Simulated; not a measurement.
Ni:

```
Ni
1.0
     2.44802    0.00000    0.00000
    -1.22401    2.12005    0.00000
     0.00000    0.00000    4.07281
Ni
2
Direct
  0.66667 0.33333 0.75000
  0.33333 0.66667 0.25000
```

This isn't the form of Ni at room conditions, which is fcc.

Base run:

```yaml
Program: an electronic-structure code
Functional: PBE
Potentials_or_basis: built-in PAW
Cutoff: "420 eV (not typed: the program's choice for these potentials)"
k_mesh: 10 × 10 × 6
Occupations: fermi-dirac, width 0.05 eV
Spin: collinear spin, ferromagnetic start
Starting_moments: "[2.0, 2.0] μB"
Fixed_moment: 4 μB
```

Its results: pressure 35.4 GPa; site moments Ni +1.80 μB.

Task: The run is repeated on the same cell with these changes: fixed moment from 4 μB to 2.5 μB; moments at the start from [2.0, 2.0] to [1.25, 1.25]. What comes out?

Result: Pressure 13.9 GPa; site moments Ni +1.22 μB.

Caveats: the total moment is fixed, so each spin has its own Fermi level; the thresholds are loose for stress; the pressure on the cell as given is tens of GPa (some runs).

Timing: of two timed runs behind this (PBE single point; inputs of 2 atoms), the shorter needed 2.1 s of wall time and the longer 2.7 s, on 2 threads of Arm Neoverse V1. The hosts were shared, so the times are rough. The program was a development build.
